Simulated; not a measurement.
What DFT gives for CsSbF₆

```
CELL_PARAMETERS angstrom
3.97267 2.29362 2.76807
-3.97267 2.29362 2.76807
0.00000 -4.58724 2.76807
ATOMIC_POSITIONS crystal
Cs 0.50000 0.50000 0.50000
Sb 0.00000 0.00000 0.00000
F 0.19930 0.28390 0.91790
F 0.91790 0.19930 0.28390
F 0.28390 0.91790 0.19930
F 0.80070 0.71610 0.08210
F 0.08210 0.80070 0.71610
F 0.71610 0.08210 0.80070
```

Level: r2SCAN, no spin polarisation; 500 eV; 5×5×5 Γ-centred mesh; gaussian occupations (width 0.0305 eV); the program, fixed geometry.

**Formation energy.** -2.80 eV an atom against the elements' usual phases (free molecules for gases, crystals otherwise, with no correction for O₂ or N₂), so it is bound against them; other compounds may still compete. Relaxing would lower it.
**Charges.** Bader charges in e: Cs +0.97, Sb +3.42, F -0.73. In the mean Sb gives up most and F takes most.
**Stress.** The pressure is 1.0 GPa (compression positive), so with the atoms held at these fractions the cell would first expand.
**Electronic structure.** The gap is 6.56 eV, direct at the points sampled. A semilocal functional usually gives too small a gap.

Origin: a database entry at a rescaled volume. 

The run behind this (8 atoms in its input) took 71 s of wall time on one thread (processor not recorded). The program was a development build.
